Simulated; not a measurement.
Input and command of a calculation (plane waves; scalar-relativistic PAW potentials unless the input names others):

```yaml
crystal:
  lattice:
    - [-5.6923955023, 5.6923955023, -5.6923955023]
    - [5.6923955023, -5.6923955023, -5.6923955023]
    - [-5.6923955023, -5.6923955023, 5.6923955023]
  atoms:
    - { symbol: Co, position: [0.0, 0.25, 0.75], spin: 3.0 }
    - { symbol: Na, position: [0.7533436178, 0.25, 0.9966563822] }
    - { symbol: Na, position: [0.5, 0.25, 0.25] }
    - { symbol: Na, position: [0.2466563822, 0.0033436178, 0.75] }
    - { symbol: Na, position: [0.2466563822, 0.25, 0.5033436178] }
    - { symbol: Na, position: [1.0, 1.0033436178, 0.9966563822] }
    - { symbol: Na, position: [0.7533436178, 0.0033436178, 0.2566872355] }
    - { symbol: Na, position: [0.5, 0.75, 0.75] }
    - { symbol: Na, position: [0.5066872355, 0.0033436178, 0.5033436178] }
    - { symbol: Na, position: [0.2466563822, 0.7433127645, 0.9966563822] }
    - { symbol: Na, position: [0.0, 0.75, 0.25] }
    - { symbol: Na, position: [0.7533436178, 0.4966563822, 0.75] }
    - { symbol: Na, position: [0.7533436178, 0.7566872355, 0.5033436178] }
    - { symbol: Na, position: [0.4933127645, 0.4966563822, 0.9966563822] }
    - { symbol: Na, position: [0.2466563822, 0.4966563822, 0.2433127645] }
    - { symbol: Na, position: [0.0, 0.4966563822, 0.5033436178] }
    - { symbol: Cl, position: [0.7376743492, 0.25, 0.4876743492] }
    - { symbol: Cl, position: [0.5, 0.25, 0.75] }
    - { symbol: Cl, position: [0.2623256508, 0.25, 0.0123256508] }
    - { symbol: Cl, position: [0.0, -0.0123256508, 0.4876743492] }
    - { symbol: Cl, position: [0.0, 0.25, 0.25] }
    - { symbol: Cl, position: [0.7376743492, -0.0123256508, 0.75] }
    - { symbol: Cl, position: [0.5, 0.0, 0.0] }
    - { symbol: Cl, position: [0.25, 0.75, 0.5] }
    - { symbol: Cl, position: [0.25, 0.0, 0.25] }
    - { symbol: Cl, position: [0.0, 0.75, 0.75] }
    - { symbol: Cl, position: [0.75, 0.75, 0.0] }
    - { symbol: Cl, position: [0.5, 0.5, 0.5] }
    - { symbol: Cl, position: [0.5, 0.75, 0.25] }
    - { symbol: Cl, position: [0.2623256508, 0.5123256508, 0.75] }
    - { symbol: Cl, position: [0.0, 0.5123256508, 0.0123256508] }
    - { symbol: Cl, position: [0.75, 0.5, 0.25] }
  host:
    lattice:
      - [0.0, 2.8461977512, 2.8461977512]
      - [2.8461977512, 0.0, 2.8461977512]
      - [2.8461977512, 2.8461977512, 0.0]
    atoms:
      - { symbol: Na, position: [0.0, 0.0, 0.0] }
      - { symbol: Cl, position: [0.5, 0.5, 0.5] }
total_charge: -1
basis:
  ecutwfc: 420
  xc_grid: 2
kpoints:
  mp_grid: { grid: [2, 2, 2], shift: [0.5, 0.5, 0.5] }
hamiltonian:
  xc: pbe
scf:
  max_iter: 60
output:
  forces: true
  eigenvalues: true
magnetization:
  spin_polarized: true
```

```bash
dft run input.yaml --threads 4 --pin off --max-ram 6144MiB --backend cpu --events-out ev --progress --plain --runs-dir out
```

Question: What will the program do with this input?

Answer: The program refuses it, because of no occupation method (scf.occupations: {"method": "gaussian", "width": 0.01} → not typed). With the sound run's settings it is accepted.

Abridged log:
```
Error: YAML parse error: `scf.occupations.method` is required: fixed only where the cell keeps a band gap throughout the run, explicit beside scf.occupations.values (under evaluate: without them), else a smearing such as fermi_dirac (scf.occupations.width is optional; its entry in the input reference gives the default)
```